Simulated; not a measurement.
A run of the program is set up as follows.

File input.yaml:

```yaml
crystal:
  lattice:
    - [3.677, 0.0, 0.0]
    - [0.0, 3.897, 0.0]
    - [0.0, 0.0, 6.217]
  atoms:
    - { symbol: Ta, position: [0.0, 0.0, 0.0] }
    - { symbol: Ta, position: [0.5, 0.0, 0.5] }
    - { symbol: O, position: [0.0, 0.5, 0.0] }
    - { symbol: O, position: [0.5, 0.0, 0.0] }
    - { symbol: O, position: [0.5, 0.5, 0.5] }
    - { symbol: O, position: [0.0, 0.0, 0.681] }
    - { symbol: O, position: [0.0, 0.0, 0.319] }
hamiltonian:
  xc: rpbe
  pseudopotentials: { kind: paw }
kpoints:
  mp_grid: { grid: [7, 7, 5] }
  band_path:
    path:
      - [[0.0, 0.0, 0.0], [0.5, 0.0, 0.0], [0.5, 0.5, 0.0], [0.0, 0.5, 0.0], [0.0, 0.0, 0.0], [0.0, 0.0, 0.5], [0.5, 0.0, 0.5], [0.5, 0.5, 0.5], [0.0, 0.5, 0.5], [0.0, 0.0, 0.5]]
      - [[0.0, 0.5, 0.0], [0.0, 0.5, 0.5]]
      - [[0.5, 0.0, 0.5], [0.5, 0.0, 0.0]]
      - [[0.5, 0.5, 0.0], [0.5, 0.5, 0.5]]
    npoints: 10
scf:
  occupations: { method: fermi_dirac, width: 0.05 }
  n_extra_bands: 17
output:
  forces: true
  stress: true
  eigenvalues: true
  fatbands: false
```

Potentials or basis: built-in PAW.

Command:

```console
$ dft run input.yaml --threads 4 --pin off --max-ram 11264MiB --backend cpu --events-out ev --progress --plain --runs-dir out
```

**Question.** What does it give for the largest force?

**Answer.** 0.870 eV/Å.

**Question.** Predict the band gap along the path.

**Answer.** 0.25 eV, indirect (least direct gap 0.45 eV).

**Question.** Predict the band gap on the k mesh.

**Answer.** 0.38 eV, indirect (least direct gap 0.59 eV).

**Question.** Estimate the pressure.

**Answer.** 12.6 GPa.

Stress tensor (GPa, compression positive):
```
13.43  0.00  0.00
 0.00  3.03  0.00
 0.00  0.00 21.19
```

Caveat: the k mesh misses the band edges, so the gap on the mesh is wider than the one along the path; the pressure holds a Pulay correction of +0.6 GPa for the finite cutoff; spin-orbit coupling is left out, which moves the levels of the heavy elements; the PAW data sets come from PBE, with cores solved anew for the run's functional, which leaves a small shift of forces and pressure.

Cost: the RPBE band structure behind this (7 atoms in its input) needed 6.5 s on 4 threads of Arm Neoverse V2, with a peak memory of 0.5 GiB. The host was shared, and the program was a development build.
